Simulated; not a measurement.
# TiS2 (P-3m1): single point with PBE

Aim: the single point of TiS2 with PBE.

Everything below comes from runs of the program. Logs are shortened: lines on timing, memory, paths and dates and some standing lists are left out, and cuts for length are marked.

**1. The crystal as given**

It takes space group P-3m1 (No. 164, trigonal). The conventional cell has a = 3.412 Å, b = 3.412 Å, c = 5.695 Å, α = 90.00°, β = 90.00°, γ = 120.00°. Ti (site symmetry -3m) has 6 S at 2.43 Å as nearest neighbours. Around S (site symmetry 3m) lie 3 Ti at 2.43 Å.

**2. Single point, PBE**

input.yaml

```yaml
crystal:
  lattice:
    - [3.412, 0.0, 0.0]
    - [-1.706, 2.9548786777, 0.0]
    - [0.0, 0.0, 5.695]
  atoms:
    - { symbol: Ti, position: [0.0, 0.0, 0.0] }
    - { symbol: S, position: [0.6666666667, 0.3333333333, 0.75] }
    - { symbol: S, position: [0.3333333333, 0.6666666667, 0.25] }
hamiltonian:
  xc: pbe
  pseudopotentials: { kind: paw }
kpoints:
  mp_grid: { grid: [9, 9, 5] }
scf:
  occupations: { method: gaussian, width: 0.03 }
output:
  forces: true
  stress: true
  eigenvalues: true
  write_density: true
  write_potential: true
  elf: true
  volumetric_format: npy
```

Potentials or basis: built-in PAW.

The run is started by

```console
$ dft run input.yaml --threads 2 --pin off --max-ram 5632MiB --backend cpu --events-out ev --progress --plain --runs-dir out
```

The log of the run:

```text
Warning: RAYON_NUM_THREADS=2 ignored (pool sized by the plan → 2); use --threads N
Engine: dft, x86_64-unknown-linux-gnu
Pseudopotentials: kind: paw
Pseudopotential: Ti, paw, valence charge 12, recommended cutoff 420 eV (normal), Ti.paw
Pseudopotential: S, paw, valence charge 6, recommended cutoff 420 eV (normal), S.paw
Functional definition: PBE
  parameter kappa = 0.804
  parameter beta = 0.06672455060314922
  exchange = pbe_x(kappa = kappa, mu = beta*pi^2/3)
  correlation = pbe_c(beta = beta)
Crystal: 3 atoms, lattice volume = 57.417 Å³
Basis set: ecut = 420 eV, 1123 PW (Γ), exchange–correlation on 48×48×80 points (8 copies of the dense FFT grid, shifted against one another)
Bands: 16, of which v1, the nominal top of the filled ones, is band 12 counted from 1 (11 counted from 0)
Symmetry: 12 space group operations
Space group: P-3m1 (ITA 164), of the structure as read, at distance tolerance 3.9e-5 Å
k-points: 50 of 405
Non-local potential: Ti, projectors of the file, l = 0: 3, l = 1: 2, l = 2: 3, l = 3: 1
Non-local potential: S, projectors of the file, l = 0: 2, l = 1: 2, l = 2: 2
PAW form: soft (Blöchl's): semilocal exchange-correlation on the pseudo side does not see the compensation charge
PAW one-centre angular grid: Ti, 590 points (default); XC on 64 Gauss nodes
PAW one-centre angular grid: S, 110 points (default); XC on 64 Gauss nodes
Initial density: superposition of atomic densities (neutral atoms: chi_scale 0, normalization atom), corrected by the library's trained network
Initial wavefunctions: pseudopotential atomic-orbital guess
Functional: x = pbe(κ = 0.804, μ = 0.2195149727645171), c = pbe(β = 0.06672455060314922)
SCF iter   1: F=—  HF=-4307.663975 eV  |F-HF|=—  |Δ(HF+E_count)|=         —  Δρ=3.89e-3  dr2=1.54e-2  ethr=1.77e-3  ⟨swp⟩=5.1  Hψ=4328  notcnv=0
preconditioner: auto → Kerker (q_TF=auto, 2.359 Å⁻¹)  [metal: Δε(μ)=0.017 eV  Ē_g=7.007 eV  σ=0.030 eV  W_gap=0.29  n_scr=10 (ndim 8)  ℏωp=19.6 eV  f_vac=0.009  D(μ)=0.86/eV (n_scr^D=2)]
SCF iter   2: F=—  HF=-4307.662504 eV  |F-HF|=—  |Δ(HF+E_count)|=   1.47e-3  Δρ=1.91e-3  dr2=3.93e-3  ethr=6.43e-5  ⟨swp⟩=2.0  Hψ=1390  notcnv=0
preconditioner: auto → none  [insulator: Δε(μ)=0.063 eV  Ē_g=6.983 eV  σ=0.030 eV  W_gap=0.54  n_scr=10 (ndim 8)  ℏωp=19.6 eV  f_vac=0.009  D(μ)=0.91/eV (n_scr^D=2)  ε∞_Penn≈8.9]
SCF iter   3: F=—  HF=-4307.662349 eV  |F-HF|=—  |Δ(HF+E_count)|=   1.56e-4  Δρ=1.53e-4  dr2=2.17e-5  ethr=1.64e-5  ⟨swp⟩=2.0  Hψ=884  notcnv=0
SCF iter   4: F=—  HF=-4307.662379 eV  |F-HF|=—  |Δ(HF+E_count)|=   3.00e-5  Δρ=9.40e-5  dr2=1.84e-5  ethr=9.03e-8  ⟨swp⟩=2.4  Hψ=1358  notcnv=0
SCF iter   5: F=—  HF=-4307.662375 eV  |F-HF|=—  |Δ(HF+E_count)|=   3.99e-6  Δρ=2.07e-5  dr2=1.30e-7  ethr=7.65e-8  ⟨swp⟩=2.0  Hψ=1098  notcnv=0
SCF iter   6: F=-4307.662375 eV  HF=-4307.662375 eV  |F-HF|=2.49e-9  |Δ(HF+E_count)|=   2.80e-7  Δρ=2.67e-6  dr2=2.87e-9  ethr=4.17e-10  ⟨swp⟩=9.2  Hψ=5567  notcnv=0
SCF 1 converged in 6 iterations: F = -4307.662375 eV  dr2 = 2.87e-9
SCF converged after 6 iterations
Free energy (F): -4307.662375 eV
Harris-Foulkes:  -4307.662375 eV  (|F-HF|=2.49e-9)
Internal energy: -4307.662010 eV  (E = F + TS)
E sigma→0 (E₀):  -4307.662192 eV
Entropy (-TS):   -0.000365 eV (-0.122 meV/atom)
Fermi energy:    7.797537 eV
--- Per-component energies (eV) ---
  E_band       = -214.822184
  E_kinetic    = 485.010658
  E_local      = -1567.933115  (includes V_loc(G=0)·N_el)
  E_nonlocal   = 62.728721
  E_hartree    = 640.785708
  E_xc         = -292.379941
  E_vxc        = -297.720568  (∫ρ·V_xc dr)
  E_paw        = -2246.772707  (= ΣΔE_a)
  E_vpaw       = -178.478396  (= ΣTr[D̂ρ^β])
  E_aug_tail   = 0.000133  (compensation charges beyond the density's cutoff)
  E_ewald      = -1389.101467
  E_smearing   = -0.000365  (= −TS)
  E_closure    = -0.000000  (closes the sum)
  Σ components = -4307.662375   (vs F -4307.662375, Δ=0.00e0)
--- Forces (eV/Å), atoms counted from 1 ---
  atom   1  Ti    -0.00000000     0.00000000     0.00000000
  atom   2  S     -0.00000000    -0.00000000     0.13352169
  atom   3  S      0.00000000     0.00000000    -0.13352169
  max |Σ_I F_I| component: 2.78e-17 eV/Å
--- Stress (GPa, compression-positive) ---
        0.014106       0.000000       0.000000
        0.000000       0.014106      -0.000000
        0.000000      -0.000000       1.149359
  P = ⅓ Tr σ = 0.3925 GPa (3.925 kbar)
--- Band table (eV; the first three rows and the last of 50) ---
  k-point 0: bands = ["-49.8366", "-26.0653", "-26.0209", "-26.0209", "-5.9530", "-4.2704", "2.4727", "5.0287", "5.0287", "7.7761", "7.8690", "7.8690", "8.2900", "8.2900", "8.7062", "11.2371"]
  k-point 1: bands = ["-49.8366", "-26.0654", "-26.0209", "-26.0209", "-5.8565", "-4.4441", "2.8464", "5.0438", "5.0438", "6.9446", "7.8060", "7.8060", "8.2846", "8.2846", "9.0494", "11.3396"]
  k-point 2: bands = ["-49.8366", "-26.0654", "-26.0210", "-26.0210", "-5.6346", "-4.7828", "3.7256", "5.0690", "5.0690", "5.6798", "7.7091", "7.7091", "8.2742", "8.2742", "9.2695", "11.5065"]
  k-point 49: bands = ["-49.8233", "-26.1093", "-26.1093", "-26.0368", "-4.0706", "-4.0706", "3.4454", "3.4454", "3.9116", "4.8689", "5.5671", "5.5671", "8.9680", "9.2886", "9.2886", "11.3587"]
```

Wall time 1.2 s (2 threads of Intel Xeon Platinum 8488C (Sapphire Rapids), shared host); peak memory 0.41 GiB.

Results:

| Quantity | Value |
| --- | --- |
| Free energy | -4307.6624 eV |
| Pressure | 0.4 GPa |
| Largest force | 0.134 eV/Å |
| Band gap on the k mesh | none (metal or under the smearing width) |

Forces on the atoms (eV/Å):
```
Ti   0.000  0.000  0.000
S    0.000  0.000  0.134
S    0.000  0.000 -0.134
```

Levels at points of the mesh, in eV from the Fermi level:
```
           k point  band 9  band 10  band 11  band 12  band 13  band 14  band 15  band 16
(0.00, 0.00, 0.00)   -2.77    -0.02     0.07     0.07     0.49     0.49     0.91     3.44
```
